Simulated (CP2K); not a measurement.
TlBiSe2 in CP2K: the effect of functional

Crystal: TlBiSe2.

```xyz
4
Lattice="7.9778 0.0000 0.0000 6.8284 4.1252 0.0000 6.8284 1.9025 3.6603" Properties=species:S:1:pos:R:3 pbc="T T T"
Bi    0.0000    0.0000    0.0000
Tl   10.8173    3.0139    1.8302
Se    5.6509    1.5744    0.9561
Se   15.9837    4.4533    2.7043
```

The cell comes from a database or a generator and needn't be the stable form of this composition.

Alike in all runs:

| Item | Value |
| --- | --- |
| Program | CP2K 2026.2 |
| Task | atomic charges |
| Potentials or basis | POTENTIAL_UZH Bi GTH-PBE-q5, Tl GTH-PBE-q13, Se GTH-PBE-q6; TZVP-MOLOPT-PBE-GTH basis |
| Density cutoff | 9184 eV |
| k mesh | 7 × 7 × 7 |
| Occupations | fermi-dirac, width 0.05 eV |
| Spin | no spin polarisation |

Q: One run gave: gap on the mesh 0.10 eV; pressure -0.4 GPa; largest force 0.26 eV/Å. Which functional did it use?
A. OLYP
B. AM05
C. LDA
D. vdW-DF2
E. PBEsol

A: E.

```csv
functional,gap on the mesh (eV),pressure (GPa),largest force (eV/Å)
LDA,0.09,-1.0,0.35
PBEsol,0.10,-0.4,0.26
vdW-DF2,0.32,5.3,0.32
AM05,0.14,0.0,0.19
OLYP,0.38,2.4,0.08
TASK,0.95,4.5,0.06
```

Caveats: the potentials were made for another functional, which shifts forces and pressure; spin-orbit coupling is left out, which as a rule narrows the gap of such compounds by several tenths of an eV; an odd mesh through Γ misses points on the zone boundary, where band edges often lie; the basis of atomic orbitals isn't converged, which shifts pressures, moduli and gaps.

Runs at the PBE level aren't shown here.

Time and hardware: 6 timed runs behind this (inputs of 4 atoms) needed 2.3 to 5.7 min of wall time each (median 2.6 min), on one thread of Arm Neoverse V2. Launch command: `OMP_NUM_THREADS=1 cp2k.psmp -i tlbise2_charges.inp -o tlbise2_charges.out`. The hosts were shared, so the times are rough.
